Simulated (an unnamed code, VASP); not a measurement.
**Na3Cl in VASP and in the unnamed code**

```
Na Cl
1.0
     3.48642    0.00000    0.00000
     0.00000    3.48642    0.00000
     0.00000    0.00000    9.48697
Na Cl
3 1
Direct
  0.00000 0.00000 0.50000
  0.50000 0.50000 0.82567
  0.50000 0.50000 0.17433
  0.00000 0.00000 0.00000
```

Alike in both runs: task single point; functional PBE; k mesh 4 × 4 × 2; occupations gaussian, width 0.1 eV; no spin polarisation.

```csv
,VASP,unnamed code
version,VASP 6.6.1,unnamed code
potentials or method,"VASP PAW PBE potentials, release 64 (Na_pv, Cl)","scalar-relativistic, plane waves, PAW"
plane-wave cutoff (eV),520,420
valence electrons in the cell,28,34
```

```tsv
	VASP	unnamed code	unnamed code less VASP
gap on the k mesh at the Fermi level (eV)	none	none	-
pressure (GPa)	0.7	0.7	0.00
largest component of the traceless stress (GPa)	0.33	0.33	-0.001
rms of the force components (eV/Å)	0.029	0.029	-0.0003
```

Atom by atom the forces differ by 0.000 eV/Å (rms over components). A gap of «none» marks a metal or a gap that the smearing closes. The two sets of potentials don't hold the same shells in valence.

Caveats: the k mesh is coarse (spacing up to 0.45 Å⁻¹), so the values aren't converged.

Run times:

|  | VASP | unnamed code |
| --- | --- | --- |
| wall time | not given | 13 s |
| run on | 1 core | 1 thread |
| processor | AMD EPYC 9R45 (Zen 5) | not recorded |
| launch command | `mpirun -np 1 vasp_std > vasp.out` | `dft run input.yaml --threads 1 --pin off --max-ram 1331MiB --backend cpu --events-out ev --progress --plain --runs-dir out` |

Each run was timed once on a host shared with other jobs, which can slow it. A run may also have computed things that aren't shown. The unnamed code was a development build. These times show the scale of the cost.
